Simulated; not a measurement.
GaGeTe:

```
Te Ge Ga
1.0
     2.03608    1.17553   12.00491
    -2.03608    1.17553   12.00491
     0.00000   -2.35107   12.00491
Te Ge Ga
2 2 2
Direct
  0.88637 0.88637 0.88637
  0.11363 0.11363 0.11363
  0.67776 0.67776 0.67776
  0.32224 0.32224 0.32224
  0.74541 0.74541 0.74541
  0.25459 0.25459 0.25459
```

The cell is a database's computed one.

| Property | Result |
| --- | --- |
| Program | unnamed code |
| Task | relaxation of cell and atoms |
| Functional | PBE |
| Potentials or basis | built-in PAW |
| Cutoff | 420 eV (not typed: the program's choice for these potentials) |
| k mesh | 8 × 8 × 8 |
| Occupations | fermi-dirac, width 0.05 eV |
| Spin | no spin polarisation |

At the start: volume 28.73 Å³/atom.

Q: Where does the relaxation end?

A: It ends after 8 steps and the volume is 30.53 Å³/atom (+6.2 %); space group R-3m (No. 166, to 0.05 Å).

The path:
```csv
step,energy change (eV),largest force (eV/Å),volume (Å³)
1,0.0000,0.2152,172.40
2,-0.0236,0.2913,179.43
3,-0.0325,0.0673,181.20
4,-0.0357,0.0175,180.30
5,-0.0362,0.0170,180.96
6,-0.0365,0.0047,181.92
7,-0.0365,0.0016,183.17
8,-0.0384,0.0014,183.17
```

Final structure:
```
CELL_PARAMETERS angstrom
2.06016 1.18944 12.45806
-2.06016 1.18944 12.45806
0.00000 -2.37887 12.45806
ATOMIC_POSITIONS crystal
Te 0.88911 0.88911 0.88911
Te 0.11089 0.11089 0.11089
Ge 0.67746 0.67746 0.67746
Ge 0.32254 0.32254 0.32254
Ga 0.74355 0.74355 0.74355
Ga 0.25645 0.25645 0.25645
```

Caveat: the plane-wave basis is chosen anew once the cell has moved, so the energies of steps on either side of that aren't comparable.

Time and hardware: the PBE cell relaxation behind this (6 atoms in its input) took 2.4 min of wall time on 2 threads of Arm Neoverse V2, with a peak memory of 0.79 GiB. The command was `dft run input.yaml --threads 2 --pin off --max-ram 5632MiB --backend cpu --events-out ev --progress --plain --runs-dir out`. The host was shared with other jobs. The program was a development build.
